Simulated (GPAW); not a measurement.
# AgBr (Fm-3m) in GPAW: further runs

The runs below take AgBr through density of states, with PBEsol, PBEsol+U.

All numbers are computed with GPAW 26.7.0; they aren't measurements. Logs are shortened: lines on timing, memory, paths and dates and some standing lists are left out, and cuts for length are marked. The log counts tension as positive stress, the text compression.

### Step 1. The crystal as given

The structure is cubic, space group Fm-3m (No. 225). Conventional cell: a = 5.740 Å, b = 5.740 Å, c = 5.740 Å, α = 90.00°, β = 90.00°, γ = 90.00°. Ag (site symmetry m-3m) is surrounded by 6 Br at 2.87 Å. Around Br (site symmetry m-3m) lie 6 Ag at 2.87 Å.

### Step 2. Density of states, PBEsol

Contents of run.py:

```python
import numpy as np
from ase.dft.bandgap import bandgap
from ase.io import read, write
from ase.units import GPa
from gpaw import GPAW, PW, setup_paths

setup_paths.insert(0, '.')

atoms = read('POSCAR')

calc = GPAW(mode=PW(600),
            xc='PBEsol',
            kpts={'size': (8, 8, 8), 'gamma': True},
            occupations={'name': 'fermi-dirac', 'width': 0.05},
            nbands=23,
            convergence={'density': 1e-05, 'energy': 1e-05},
            maxiter=150,
            txt='gpaw.txt')
atoms.calc = calc
energy = atoms.get_potential_energy()
forces = atoms.get_forces()
stress = atoms.get_stress()
calc.write('gs.gpw')
write('result.traj', atoms)
print(f'Energy: {energy:.6f} eV')
print('Forces (eV/A):')
print(forces.round(4))
print('Stress (GPa):', (stress / GPa).round(3))
print('Fermi level:', round(calc.get_fermi_level(), 4), 'eV')
print(f'Gap: {bandgap(calc)[0]:.4f} eV, direct: {bandgap(calc, direct=True)[0]:.4f} eV')

dense = calc.fixed_density(kpts={'size': (12, 12, 12), 'gamma': True}, update_fermi_level=True,
                           nbands=35, convergence={'bands': 'CBM+6.0', 'eigenstates': 1e-6}, txt='dos.txt')
ef = dense.get_fermi_level()
dos = dense.dos(shift_fermi_level=False)
energies = np.linspace(ef - 14, ef + 6, 401)
spins = [None]
columns = [energies] + [dos.raw_dos(energies, spin=s, width=0.1) for s in spins]
for symbol, l in [('Ag', 0), ('Ag', 1), ('Ag', 2), ('Br', 0), ('Br', 1), ('Br', 2)]:
    for s in spins:
        columns.append(sum(dos.raw_pdos(energies, a=a.index, l=l, spin=s, width=0.1)
                           for a in atoms if a.symbol == symbol))
np.savetxt('dos.dat', np.array(columns).T, fmt='%.4f')
print('Fermi level on the dense mesh:', round(ef, 4), 'eV')
```

Contents of POSCAR:

```
AgBr
1.0
    0.0000000000      2.8701500000      2.8701500000
    2.8701500000      0.0000000000      2.8701500000
    2.8701500000      2.8701500000      0.0000000000
Ag Br
1 1
Direct
    0.0000000000      0.0000000000      0.0000000000
    0.5000000000      0.5000000000      0.5000000000
```

Potentials or basis: PAW data sets generated in the run's folder for this functional, pw.

Launch:

```sh
$ gpaw-setup -f PBEsol Ag Br
$ OMP_NUM_THREADS=1 python run.py
```

gpaw.txt:

```text
__  _  _
 | _ |_)|_||  |
 |__||  | ||/\| - 26.7.0

Input parameters:
  mode=PW(ecut=600.0),
  convergence={'density': 1e-05, 'energy': 1e-05},
  kpts=MonkhorstPack(size=(8, 8, 8), gamma=True),
  maxiter=150,
  nbands=23,
  occupations=Occupations(name='fermi-dirac', width=0.05),
  xc=XC(name='PBEsol')

Diagonalizing LCAO Hamiltonian
Converting LCAO to pw mode

                Br

       Ag

Atoms  # Å, Bohr magnetons
|   | symbol |        x |        y |        z |    initial magnetic moments |
|---|--------|----------|----------|----------|-----------------------------|
| 0 |     Ag | 0.000000 | 0.000000 | 0.000000 | ( 0.0000,  0.0000,  0.0000) |
| 1 |     Br | 2.870150 | 2.870150 | 2.870150 | ( 0.0000,  0.0000,  0.0000) |

Unit cell  # Å
| periodic |        x |        y |        z |  lengths |    angles |
|----------|----------|----------|----------|----------|-----------|
|      yes | 0.000000 | 2.870150 | 2.870150 | 4.059005 | 60.000000 |
|      yes | 2.870150 | 0.000000 | 2.870150 | 4.059005 | 60.000000 |
|      yes | 2.870150 | 2.870150 | 0.000000 | 4.059005 | 60.000000 |

Number of symmetries: 48
Symmetry operations  # r_c * U_cc + t_c -> r_c
|    | kind |            matrix            |
|----|------|------------------------------|
|  0 |  σ   |  1, 0, 0,  1, 0,-1,  1,-1, 0 |
|  1 |  C2  |  1, 0, 0,  1,-1, 0,  1, 0,-1 |
|  2 |  E   |  1, 0, 0,  0, 1, 0,  0, 0, 1 |
|  3 |  σ   |  1, 0, 0,  0, 0, 1,  0, 1, 0 |
|  4 |  C4  |  1, 0,-1,  1, 0, 0,  1,-1, 0 |
|  5 |  S6  |  1, 0,-1,  1,-1, 0,  1, 0, 0 |
|  6 |  σ   |  1, 0,-1,  0, 1,-1,  0, 0,-1 |
|  7 |  C3  |  1, 0,-1,  0, 0,-1,  0, 1,-1 |
|  8 |  S6  |  1,-1, 0,  1, 0, 0,  1, 0,-1 |
|  9 |  C4  |  1,-1, 0,  1, 0,-1,  1, 0, 0 |
| 10 |  C3  |  1,-1, 0,  0,-1, 1,  0,-1, 0 |
| 11 |  σ   |  1,-1, 0,  0,-1, 0,  0,-1, 1 |
| 12 |  σ   |  0, 1, 0,  1, 0, 0,  0, 0, 1 |
| 13 |  C4  |  0, 1, 0,  0, 1,-1, -1, 1, 0 |
| 14 |  C3  |  0, 1, 0,  0, 0, 1,  1, 0, 0 |
| 15 |  S6  |  0, 1, 0, -1, 1, 0,  0, 1,-1 |
| 16 |  C2  |  0, 1,-1,  1, 0,-1,  0, 0,-1 |
| 17 |  σ   |  0, 1,-1,  0, 1, 0, -1, 1, 0 |
| 18 |  S4  |  0, 1,-1,  0, 0,-1,  1, 0,-1 |
| 19 |  C4  |  0, 1,-1, -1, 1, 0,  0, 1, 0 |
| 20 |  C3  |  0, 0, 1,  1, 0, 0,  0, 1, 0 |
| 21 |  σ   |  0, 0, 1,  0, 1, 0,  1, 0, 0 |
| 22 |  S6  |  0, 0, 1,  0,-1, 1, -1, 0, 1 |
| 23 |  C4  |  0, 0, 1, -1, 0, 1,  0,-1, 1 |
| 24 |  S4  |  0, 0,-1,  1, 0,-1,  0, 1,-1 |
| 25 |  C3  |  0, 0,-1,  0, 1,-1,  1, 0,-1 |
| 26 |  C2  |  0, 0,-1,  0,-1, 0, -1, 0, 0 |
| 27 |  S6  |  0, 0,-1, -1, 0, 0,  0,-1, 0 |
| 28 |  S4  |  0,-1, 1,  1,-1, 0,  0,-1, 0 |
| 29 |  C4  |  0,-1, 1,  0, 0, 1, -1, 0, 1 |
| 30 |  C2  |  0,-1, 1,  0,-1, 0,  1,-1, 0 |
| 31 |  σ   |  0,-1, 1, -1, 0, 1,  0, 0, 1 |
| 32 |  C3  |  0,-1, 0,  1,-1, 0,  0,-1, 1 |
| 33 |  S6  |  0,-1, 0,  0, 0,-1, -1, 0, 0 |
| 34 |  S4  |  0,-1, 0,  0,-1, 1,  1,-1, 0 |
| 35 |  C2  |  0,-1, 0, -1, 0, 0,  0, 0,-1 |
| 36 |  C2  | -1, 1, 0,  0, 1, 0,  0, 1,-1 |
| 37 |  S6  | -1, 1, 0,  0, 1,-1,  0, 1, 0 |
| 38 |  S4  | -1, 1, 0, -1, 0, 1, -1, 0, 0 |
| 39 |  C3  | -1, 1, 0, -1, 0, 0, -1, 0, 1 |
| 40 |  S6  | -1, 0, 1,  0, 0, 1,  0,-1, 1 |
| 41 |  C2  | -1, 0, 1,  0,-1, 1,  0, 0, 1 |
| 42 |  C3  | -1, 0, 1, -1, 1, 0, -1, 0, 0 |
| 43 |  S4  | -1, 0, 1, -1, 0, 0, -1, 1, 0 |
| 44 |  C2  | -1, 0, 0,  0, 0,-1,  0,-1, 0 |
| 45 |  i   | -1, 0, 0,  0,-1, 0,  0, 0,-1 |
| 46 |  σ   | -1, 0, 0, -1, 1, 0, -1, 0, 1 |
| 47 |  C2  | -1, 0, 0, -1, 0, 1, -1, 1, 0 |

[... 68 lines left out ...]
    |    d |        |      19.756 |    1.180 |

    Using partial waves for Ag as LCAO basis

  Br:
    name:    Bromine
    Z:       35.0
    valence: 7
    core:    28
    charge:  0.0  # [|e|]
    compensation charges:
      type: gauss
      rc: 0.35  # [Å]
      lmax: 2
    cutoffs:
      filter: 1.98  # [Å]
      core: 2.38  # [Å]
    projectors
    | kind |    occ | energy [eV] | rcut [Å] |
    |------|--------|-------------|----------|
    |   4s |  2.000 |     -20.120 |    1.111 |
    |   4p |  5.000 |      -7.856 |    1.111 |
    |    s |        |       7.091 |    1.111 |
    |    p |        |      19.355 |    1.111 |
    |    d |        |       0.000 |    1.111 |

    Using partial waves for Br as LCAO basis

Reference energy: -215384.324141  # eV

eigensolver:
  PPCG
  Converge bands: occupied
  niter=2

density mixing:
  MSR1-Mixer
  Pratt-step length: 0.05
  Maximum mixing coefficient: 0.75
  Old densities: 10
  SVD Regularization: 0.005
  Good broyden scale: 1.0
  Trust region scale: 1.0
  Backstep threshold: 4.0
  History deletion threshold: 6.0
  Fourier metric: weight=20.0, sigma=0.015

occupation numbers:
  Fermi-Dirac:
    width: 0.0500  # eV

poisson solver:
  ecut: 4800.0  # eV

xc functional:
  name: PBEsol with 2 nearest neighbor stencil

convergence criteria:
- Maximum integral of absolute [dens]ity change: 1e-05 electrons / valence electron
- Maximum [total energy] change in last 3 cyles: 1e-05 eV / valence electron
- Maximum integral of absolute [eigenst]ate change: 4e-08 eV^2 / valence electron
maximum number of iterations: 150

SCF iterations
|iter     | |      energy | eigst |  dens |
|---------|-|-------------|-------|-------|
|iter:   1| |   -5.882866 | -0.80 |       |
|iter:   2| |   -5.859426 | -3.10 | -1.64 |
|iter:   3| |   -5.785267 | -2.69 | -1.68 |
|iter:   4| |   -5.783654 | -4.01 | -2.08 |
|iter:   5| |   -5.783421 | -4.56 | -2.47 |
|iter:   6| |   -5.783438c| -6.18 | -3.32 |
|iter:   7| |   -5.783440c| -7.31 | -3.79 |
|iter:   8| |   -5.783440c| -7.97c| -5.14c|

Converged in 8 steps
Energy contributions relative to reference atoms: (reference = -215384.324141)

Energy contributions:
  Kinetic:           7.846166
  Coulomb:          -7.888549
  Zero:              0.046518
  External:          0.000000
  Xc:               -5.787537
  Entropy:          -0.000078
  Spinorbit:         0.000000
  ----------------------------
  Free energy:      -5.783480
  Extrapolated:     -5.783440

dipole moment: (-17.598594, -17.598594, -17.598594)  # |e|*Ang

Fermi level: 4.365
Eigenvalues  # (at kpt = [0.000, 0.000, 0.000])
| band index |      eig [eV] | occ [0-2] |
|------------|---------------|-----------|
|          0 |       -49.561 |     2.000 |
|        ... |               |           |
|          4 |         1.226 |     2.000 |
|          5 |         1.226 |     2.000 |
|          6 |         1.226 |     2.000 |
|          7 |         1.227 |     2.000 |
|          8 |         1.227 |     2.000 |
|          9 |         2.074 |     2.000 |
[... 8 lines left out ...]
|         18 |        15.753 |     0.000 |
|         19 |        15.753 |     0.000 |
|        ... |               |           |
|         22 |        21.336 |     0.000 |

Gap: 0.489 eV
Transition (v -> c):
  (s=0, k=28, n=11, [0.50, 0.50, 0.50]) -> (s=0, k=0, n=12, [0.00, 0.00, 0.00])
Direct/indirect transitions are different
Direct gap: 2.462 eV
Transition at: (s=0, k=0, n=11, [0.00, 0.00, 0.00])

Forces  # eV/Ang
|       x |       y |       z |
|---------|---------|---------|
| 0.00000 | 0.00000 | 0.00000 |  # Ag   0
| 0.00000 | 0.00000 | 0.00000 |  # Br   1

Stress tensor  # eV/Ang^3
|        x |         y |         z |
|----------|-----------|-----------|
| 0.009040 |  0.000000 |  0.000000 |
| 0.000000 |  0.009040 | -0.000000 |
| 0.000000 | -0.000000 |  0.009040 |

# Writing to gs.gpw (mode='')
```

Run time: 57 s. Hardware: 1 thread of Arm Neoverse V1, shared host; peak memory 0.28 GiB.

Results:

```yaml
Free_energy: -5.7835 eV
Pressure: -1.4 GPa
Band_gap_on_the_k_mesh: 0.49 eV, indirect (least direct gap 2.46 eV)
```

States per cell in windows of 1 eV (zero at the valence-band top; states under -8 eV left out):
| from (eV) | total |
| --- | --- |
| -8.0 | 0.00 |
| -7.0 | 0.00 |
| -6.0 | 0.27 |
| -5.0 | 3.26 |
| -4.0 | 2.44 |
| -3.0 | 6.43 |
| -2.0 | 2.07 |
| -1.0 | 1.50 |
| 0.0 | 0.03 |
| 1.0 | 0.11 |
| 2.0 | 0.42 |
| 3.0 | 1.02 |
| 4.0 | 0.48 |
| 5.0 | 0.85 |

(Continued in part 2 of 2.)
